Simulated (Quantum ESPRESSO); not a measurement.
Runs of Quantum ESPRESSO 7.5 on AlAs. The structure is cubic, space group F-43m (No. 216). The conventional cell has a = 5.661 Å, b = 5.661 Å, c = 5.661 Å, α = 90.00°, β = 90.00°, γ = 90.00°. As (site symmetry -43m) has 4 Al at 2.45 Å as nearest neighbours. Around Al (site symmetry -43m) lie 4 As at 2.45 Å. 

```csv
task,level,potentials or basis,spin,cutoff (eV),form of the LDA correlation,gap on the mesh (eV),pressure (GPa),V0 of scaled cells (Å³/atom),B0 (GPa)
band structure,revPBE,PseudoDojo 0.4.1 SR PBE standard,off,1143,-,1.48,3.5,-,-
band structure,PBEsol,GBRV 1.5 PBEsol,off,612,-,1.32,0.7,-,-
band structure,LDA,PseudoDojo 0.4 FR PBE standard,"SOC, no magnetisation",1143,PZ81,1.27,-0.6,-,-
equation of state,PBEsol,PseudoDojo 0.4.1 SR PBEsol standard,off,1143,-,-,-,(a),72
equation of state,LDA,PseudoDojo 0.4.1 SR LDA standard,off,1088,PW92,-,-,(b),75
```

Alike in all rows: cell as given; k mesh 8 × 8 × 8; smearing fermi-dirac 0.05 eV.

Question: Fill in the values left out.

Answer: (a) 22.84; (b) 22.24.

Caveats: the potentials were made for another functional, which shifts forces and pressure (some runs); some levels on the path didn't converge (some runs).

A k mesh can miss the band edges, and rows without SOC leave out spin-orbit coupling on As.

The runs don't all hold the same shells in valence.

Runs at the PBE level aren't shown here.

Wall time of the runs with 2 atoms in the input: PBEsol band structure, 25 s; revPBE band structure, 59 s; LDA equation of state, 2.7 min; PBEsol equation of state, 3 min; LDA band structure with spin-orbit coupling, 4.5 min. They ran on one thread of Arm Neoverse V2. Each time covers all that its run computed. The hosts were shared, so the times are rough.
